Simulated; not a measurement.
**Varying the input for CuO**

The reference input for the program (plane-wave DFT with PAW):

```yaml
crystal:
  lattice:
    - [0.0, 2.11656, 2.11656]
    - [2.11656, 0.0, 2.11656]
    - [2.11656, 2.11656, 0.0]
  atoms:
    - { symbol: Cu, position: [0.0, 0.0, 0.0], spin: 1.0 }
    - { symbol: O, position: [0.5, 0.5, 0.5] }
basis:
  ecutwfc: 420
kpoints:
  mp_grid: { grid: [6, 6, 6] }
hamiltonian:
  xc: pbe
scf:
  occupations: { method: gaussian, width: 0.1 }
  lower_state_search: "off"
output:
  forces: true
  stress: true
  eigenvalues: true
  populations: true
magnetization:
  spin_polarized: true
```

Command:

```bash
dft run input.yaml --threads 1 --pin off --max-ram 1331MiB --backend cpu --events-out ev --progress --plain --runs-dir out
```

The run converges in 16 SCF iterations on 16 irreducible k-points: pressure 2.26 GPa, no gap, cell moment 0.66 μB.

These settings were drawn at random to show what each does; none of the numbers is a converged property of the crystal. Each trial's input is given as a difference from the reference's; energies are extrapolated to zero smearing where there is one, and pressure is positive in compression.

Trial 1 (strained):

```diff
 crystal:
   lattice:
-    - [0.0, 2.11656, 2.11656]
-    - [2.11656, 0.0, 2.11656]
-    - [2.11656, 2.11656, 0.0]
+    - [0.1257480092, 2.2084682317, 2.1855918273]
+    - [2.2356694793, 0.0620274477, 2.2493123889]
+    - [2.1743336946, 2.2108530086, 0.1233632324]
   atoms:
-    - { symbol: Cu, position: [0.0, 0.0, 0.0], spin: 1.0 }
+    - { symbol: Cu, position: [0.0, 0.0, 0.0] }
 basis:
-  ecutwfc: 420
+  ecutwfc: 280
 kpoints:
-  mp_grid: { grid: [6, 6, 6] }
+  mp_grid: { grid: [2, 2, 2], shift: [0.25, 0.25, 0.25] }
 scf:
-  occupations: { method: gaussian, width: 0.1 }
-  lower_state_search: "off"
+  occupations: { method: tetrahedron }
+  max_iter: 80
+  convergence: { dr2_threshold: "1e-8 eV" }
 output:
-  populations: true
-magnetization:
-  spin_polarized: true
```

The run converges in 9 SCF iterations on 8 irreducible k-points: energy 825 meV per atom above the reference, pressure -10.04 GPa, no gap. It warns that the printed bands weren't solved further after the SCF; that the cutoff lies under the recommended one, 420 eV for these potentials; that the SCF threshold is loose for the stress; that forces and stress under tetrahedra may miss the energy's slope.

Trial 2:

```diff
 crystal:
   atoms:
-    - { symbol: Cu, position: [0.0, 0.0, 0.0], spin: 1.0 }
-    - { symbol: O, position: [0.5, 0.5, 0.5] }
+    - { symbol: Cu, position: [0.0, 0.0, 0.0], spin: 0.46 }
+    - { symbol: O, position: [0.5, 0.5, 0.5], spin: 0.25 }
 basis:
-  ecutwfc: 420
+  ecutwfc: -300
 kpoints:
+  band_path: { path: [[0, 0, 0], [0.5, 0, 0], [0.5, 0.5, 0.5]], npoints: 4 }
 hamiltonian:
-  xc: pbe
+  xc: lda
 scf:
+  mixing: { algorithm: broyden, ndim: 1, beta: 1.0, preconditioner: none }
+  initial_density: { chi_scale: 0, normalization: atom }
+  max_iter: 76
```

The program refuses the input:

```text
Error: invalid value for `basis.ecutwfc`: must be finite and > 0; got -300 eV
```

Trial 3:

```diff
 crystal:
   atoms:
-    - { symbol: Cu, position: [0.0, 0.0, 0.0], spin: 1.0 }
-    - { symbol: O, position: [0.5, 0.5, 0.5] }
+    - { symbol: Cu, position: [0.0, 0.0, 0.0], spin: 0.46 }
+    - { symbol: O, position: [0.5, 0.5, 0.5], spin: 0.25 }
 basis:
-  ecutwfc: 420
+  ecutwfc: "34 Ry"
```

The run converges in 25 SCF iterations on 16 irreducible k-points: energy 4.00 meV per atom below the reference, pressure 2.21 GPa, no gap, cell moment 0.66 μB.

Trial 4 (volume scaled):

```diff
 crystal:
   lattice:
-    - [0.0, 2.11656, 2.11656]
-    - [2.11656, 0.0, 2.11656]
-    - [2.11656, 2.11656, 0.0]
+    - [0.0, 2.151263873, 2.151263873]
+    - [2.151263873, 0.0, 2.151263873]
+    - [2.151263873, 2.151263873, 0.0]
   atoms:
-    - { symbol: Cu, position: [0.0, 0.0, 0.0], spin: 1.0 }
-    - { symbol: O, position: [0.5, 0.5, 0.5] }
+    - { symbol: Cu, position: [0.0, 0.0, 0.0], spin: 0.46 }
+    - { symbol: O, position: [0.5, 0.5, 0.5], spin: 0.25 }
 basis:
-  ecutwfc: 420
+  ecutwfc: "17 Ha"
 kpoints:
-  mp_grid: { grid: [6, 6, 6] }
+  mp_grid: { grid: [5, 4, 3] }
 hamiltonian:
-  xc: pbe
+  xc: blyp
 scf:
-  occupations: { method: gaussian, width: 0.1 }
+  occupations: { method: cold, width: 0.22 }
+  n_extra_bands: 5
```

The run converges in 19 SCF iterations on 31 irreducible k-points: pressure 0.17 GPa, no gap, cell moment 0.00 μB. It warns that the starting moments were lost; that the state wasn't tested for a lower one; that the mesh lowers the symmetry.

Trial 5:

```diff
 crystal:
   atoms:
-    - { symbol: Cu, position: [0.0, 0.0, 0.0], spin: 1.0 }
-    - { symbol: O, position: [0.5, 0.5, 0.5] }
+    - { symbol: Cu, position: [0.0, 0.0, 0.0], spin: 0.46 }
+    - { symbol: O, position: [0.5, 0.5, 0.5], spin: 0.25 }
 kpoints:
-  mp_grid: { grid: [6, 6, 6] }
+  mp_grid: { kspacing: 0.71 }
 scf:
+  mixing: { algorithm: msr1, preconditioner: none }
+  initial_density: { chi_scale: 0, normalization: atom }
+  max_iter: 100
```

The run converges in 14 SCF iterations on 8 irreducible k-points: energy 0.10 meV per atom above the reference, pressure 2.41 GPa, no gap, cell moment 0.37 μB.

Trial 6:

```diff
 crystal:
   atoms:
-    - { symbol: Cu, position: [0.0, 0.0, 0.0], spin: 1.0 }
-    - { symbol: O, position: [0.5, 0.5, 0.5] }
+    - { symbol: Cu, position: [0.0, 0.0, 0.0], spin: 0.46 }
+    - { symbol: O, position: [0.5, 0.5, 0.5], spin: 0.25 }
 kpoints:
-  mp_grid: { grid: [6, 6, 6] }
+  mp_grid: { kspacing: 0.37 }
 hamiltonian:
-  xc: pbe
+  xc: pw92
```

The run converges in 16 SCF iterations on 20 irreducible k-points: pressure -14.40 GPa, no gap, cell moment 0.48 μB.

Trial 7:

```diff
 crystal:
   atoms:
-    - { symbol: Cu, position: [0.0, 0.0, 0.0], spin: 1.0 }
-    - { symbol: O, position: [0.5, 0.5, 0.5] }
+    - { symbol: Cu, position: [0.0, 0.0, 0.0], spin: 0.46 }
+    - { symbol: O, position: [0.5, 0.5, 0.5], spin: 0.25 }
 kpoints:
-  mp_grid: { grid: [6, 6, 6] }
+  mp_grid: { grid: [2, 2, 2] }
 hamiltonian:
+  dispersion: rvv10
 scf:
+  mixing: { algorithm: broyden }
+  eigensolver: { kind: davidson, full_accuracy: true }
+  max_iter: 82
```

The program refuses the input:

```text
Error: inconsistent input (hamiltonian.dispersion, hamiltonian.xc): `dispersion: rvv10` has no transferable b for PBE exchange — Sabatini et al. (2013) fitted b=6.3 to rPW86, and the PBE refits of Peng & Perdew (2017) are task-dependent (b=6.6 S22 / b=10.0 layered). Use `xc: {exchange: rpw86 …
```

Next try, with these keys changed back:

```diff
 hamiltonian:
-  dispersion: rvv10
```

The run converges in 16 SCF iterations on 3 irreducible k-points: energy 203 meV per atom above the reference, pressure 4.19 GPa, gap on the sampled k-points 0.88 eV (the reference is a metal, so it comes from the sampling or the changed settings), cell moment 1.00 μB. It warns that the state wasn't tested for a lower one.

Trial 8:

```diff
 crystal:
   atoms:
-    - { symbol: Cu, position: [0.0, 0.0, 0.0], spin: 1.0 }
-    - { symbol: O, position: [0.5, 0.5, 0.5] }
+    - { symbol: Cu, position: [0.0, 0.0, 0.0], spin: 0.46 }
+    - { symbol: O, position: [0.5, 0.5, 0.5], spin: 0.25 }
 basis:
-  ecutwfc: 420
+  ecutwfc: "18 Ha"
 scf:
-  occupations: { method: gaussian, width: 0.1 }
+  occupations: { method: methfessel_paxton, width: "0.005 Ry" }
+  mixing: { algorithm: anderson, preconditioner: ldos }
+  initial_density: { chi_scale: 0, normalization: atom }
+  max_iter: 55
```

The run converges in 19 SCF iterations on 16 irreducible k-points: energy 4.96 meV per atom below the reference, pressure 2.25 GPa, no gap, cell moment 0.71 μB. It warns that the state wasn't tested for a lower one.

Wall times with 2 atoms in the input, where recorded: PBE single point (6 runs), 1.2 to 5.3 s each; LDA single point, 4.5 s; BLYP single point, 7.9 s. They ran on one thread (processor not recorded). This isn't a like-for-like benchmark. The program was a development build.
